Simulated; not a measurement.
EuCd2Sb2:

```
Eu Sb Cd
1.0
     4.74392    0.00000    0.00000
    -2.37196    4.10836    0.00000
     0.00000    0.00000    7.70452
Eu Sb Cd
1 2 2
Direct
  0.00000 0.00000 0.00000
  0.33333 0.66667 0.24559
  0.66667 0.33333 0.75441
  0.33333 0.66667 0.63470
  0.66667 0.33333 0.36530
```

The cell is a database's computed one.

| Quantity | Value |
| --- | --- |
| Program | unnamed code |
| Task | single point |
| Functional | PBEsol |
| Potentials or basis | built-in PAW |
| Cutoff | 420 eV (not typed: the program's choice for these potentials) |
| k mesh | 7 × 7 × 4 |
| Occupations | fermi-dirac, width 0.05 eV |
| Spin | collinear spin, ferromagnetic start |
| Starting moments | [7.0, 0.0, 0.0, 0.0, 0.0] μB |

On this cell: pressure -2.1 GPa; largest force 0.018 eV/Å; net moment 6.96 μB per cell; site moments Eu +6.85; Sb -0.02; Cd -0.00 μB; band gap on the k mesh none (metal or under the smearing width).

The same run follows on a disturbed copy (atoms moved at random, drawn with an rms of 0.05 Å):

```
Eu Sb Cd
1.0
     4.74392    0.00000    0.00000
    -2.37196    4.10836    0.00000
     0.00000    0.00000    7.70452
Eu Sb Cd
1 2 2
Cartesian
  -0.0221 0.0033 0.0427
  -0.0086 2.6650 1.8948
  2.3445 1.3143 5.8027
  -0.0326 2.7618 4.8488
  2.3575 1.3471 2.8162
```

Task: What changes?

Result: The energy (extrapolated to zero smearing) moves by +5.2 meV/atom; pressure -1.9 GPa; largest force 0.304 eV/Å; net moment 6.96 μB per cell; site moments Eu +6.84; Sb -0.02; Cd -0.00 μB; band gap on the k mesh none (metal or under the smearing width).

Forces in eV/Å, atoms in the order of the input:
```
Eu   0.007 -0.141 -0.185
Sb  -0.035  0.234 -0.076
Sb  -0.003  0.294  0.080
Cd   0.013 -0.255  0.144
Cd   0.017 -0.131  0.037
```

Stress tensor (GPa, compression positive):
```
-1.96  0.01 -0.03
 0.01 -1.62  0.21
-0.03  0.21 -2.24
```

Caveats: spin-orbit coupling is left out, which moves the levels of the heavy elements; a cell with one magnetic atom can't hold antiferromagnetic order, which such compounds often take; without U or exact exchange the f levels are misplaced, which can close gaps and shift moments and volumes; the PAW data sets come from PBE, with cores solved anew for the run's functional, which leaves a small shift of forces and pressure.

Timing: of two timed runs behind this (PBEsol single point; inputs of 5 atoms), the shorter took 32 s of wall time and the longer 2.6 min, on 2 threads of Arm Neoverse V1. Launch command: `dft run input.yaml --threads 2 --pin off --max-ram 5632MiB --backend cpu --events-out ev --progress --plain --runs-dir out`. The hosts were shared, so the times are rough. The program was a development build.
